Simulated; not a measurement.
## KScBP2HO9: which input changes reach the field gradients?

Cell: a refined structure from the COD, ions relaxed with PBE at fixed cell.

```cif
data_KScBP2HO9
_symmetry_space_group_name_H-M 'P-1'
_symmetry_Int_Tables_number 2
_cell_length_a 5.2696
_cell_length_b 8.2739
_cell_length_c 8.3890
_cell_angle_alpha 88.216
_cell_angle_beta 79.701
_cell_angle_gamma 86.667
loop_
_atom_site_label
_atom_site_type_symbol
_atom_site_symmetry_multiplicity
_atom_site_Wyckoff_symbol
_atom_site_fract_x
_atom_site_fract_y
_atom_site_fract_z
K K 2 i 0.7201 0.3226 0.1179
Sc Sc 2 i 0.2784 0.1965 0.8009
B B 2 i 0.1060 0.2679 0.4400
H H 2 i 0.4055 0.1194 0.4768
P9 P 2 i 0.1948 0.5733 0.3004
P11 P 2 i 0.2132 0.0591 0.1918
O13 O 2 i 0.0339 0.4104 0.7906
O15 O 2 i 0.0250 0.1527 0.3312
O17 O 2 i 0.0676 0.9171 0.1493
O19 O 2 i 0.1324 0.6638 0.4651
O21 O 2 i 0.2764 0.1789 0.0469
O23 O 2 i 0.2619 0.3915 0.3396
O25 O 2 i 0.2742 0.1877 0.5444
O27 O 2 i 0.4421 0.6342 0.1992
O29 O 2 i 0.4650 0.0055 0.2546
```

One atom of each set is listed.

Reference run. All values are calculated (DFT, PBE, plane waves and PAW, scalar-relativistic, 420 eV cutoff, Γ-centred 4×3×3 k-points, Fermi–Dirac smearing 0.02 eV), not measured.

It gives V_zz (10²¹ V/m²) O25 -12.82 (η 0.85), H 3.87 (η 0.11), P9 2.39 (η 0.95), among others. Each of these runs changes the input as listed (caps on SCF iterations aside):

A. crystal.symmetry: not typed → {detect: false}; scf.algorithm: not typed → direct_min
B. hamiltonian.xc: pbe → r2scan; basis.ecutwfc: not typed → 550 eV
C. total_charge: not typed → 0.5
D. scf.lower_state_search: not typed → light; scf.occupations.width: 0.02 → not typed; scf.occupations.method: fermi_dirac → tetrahedron_uncorrected

(1) How does each run end, and how far do the gradients move?

Answers

(1) 

| run | O25 V_zz (η) | H V_zz (η) | P9 V_zz (η) | largest change of a gradient tensor, all atoms | note |
| --- | --- | --- | --- | --- | --- |
| A | -12.82 (0.85) | 3.87 (0.11) | 2.39 (0.95) | 0.00 | converged |
| B | -12.98 (0.88) | 3.77 (0.12) | 2.48 (0.97) | 0.40 | converged; another functional |
| C | -12.41 (0.87) | 3.87 (0.11) | 2.31 (0.96) | 1.33 | converged; cell charge +0.5 on a uniform background |
| D | -12.82 (0.85) | 3.87 (0.11) | 2.39 (0.95) | 0.00 | converged |

Run C moves them most, on O21 (V_zz from 8.87 to 8.22). Run C holds a charge that the system can't hold, so its numbers aren't properties of the crystal.

Run B changes hamiltonian.xc, basis.ecutwfc together, so the table can't tell their shares apart.

Cost: 5 timed runs behind this (inputs of 30 atoms) took 43 s to 5.1 min of wall time each (median 1.8 min), on one thread of Intel Xeon Platinum 8559C (Emerald Rapids). Launch command: `dft run input.yaml --threads 1 --pin off --max-ram 3072MiB --backend cpu --events-out ev --progress --plain --runs-dir out`. The hosts were shared with other jobs. The program was a development build.
